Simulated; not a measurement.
# CuF2: the cost of one run

Computed with an electronic-structure code (DFT r²SCAN without U, plane waves, PAW, unless a step's input says otherwise).

### 1 The structure to begin with

The structure is monoclinic, space group P2_1/c (No. 14). The conventional cell has a = 3.309 Å, b = 4.569 Å, c = 5.362 Å, α = 90.00°, β = 121.11°, γ = 90.00°. Cu (site symmetry -1) is surrounded by 4 F at 1.92 to 1.94 Å. Around F (site symmetry 1) lie 2 Cu at 1.92 to 1.94 Å.

Structure file:

```
CELL_PARAMETERS angstrom
3.30900 0.00000 0.00000
0.00000 4.56900 0.00000
-2.77045 0.00000 4.59082
ATOMIC_POSITIONS crystal
Cu 0.00000 0.00000 0.00000
Cu 0.00000 0.50000 0.50000
F 0.25580 0.29680 0.29510
F 0.74420 0.79680 0.20490
F 0.74420 0.70320 0.70490
F 0.25580 0.20320 0.79510
```

Magnetic order typed: ferromagnetic.

An earlier series on this cell reached its lowest free state from «from atoms, symmetry kept, no search», perhaps among other starts.

### 2 From atoms, default search

input.yaml reads:

```yaml
crystal:
  lattice:
    - [3.30900023, 0.0, 0.0]
    - [0.0, 4.56900031, 0.0]
    - [-2.77045019, 0.0, 4.59082031]
  atoms:
    - { symbol: Cu, position: [0.0, 0.0, 0.0], spin: 1.0 }
    - { symbol: Cu, position: [0.0, 0.5, 0.5], spin: 1.0 }
    - { symbol: F, position: [0.2558, 0.2968, 0.2951] }
    - { symbol: F, position: [0.7442, 0.7968, 0.2049] }
    - { symbol: F, position: [0.7442, 0.7032, 0.7049] }
    - { symbol: F, position: [0.2558, 0.2032, 0.7951] }
basis:
  ecutwfc: 500
  ecutrho_ratio: 4
kpoints:
  mp_grid: { grid: [7, 4, 4] }
hamiltonian:
  xc: r2scan
scf:
  occupations: { method: gaussian, width: 0.05 }
output:
  forces: true
  stress: true
  eigenvalues: true
  populations: true
  hubbard: { sites: [{ site: 0, l: d }, { site: 1, l: d }] }
  write_density: true
  write_potential: true
  elf: true
  volumetric_format: npy
magnetization:
  spin_polarized: true
```

Launch:

```sh
$ dft run input.yaml --threads 8 --pin off --max-ram 12288MiB --backend cpu --events-out ev --progress --plain --runs-dir out
```

What time and memory should one allow on 8 threads of Arm Neoverse V2, shared host?

About 9.5 s, with a peak of 0.79 GiB.
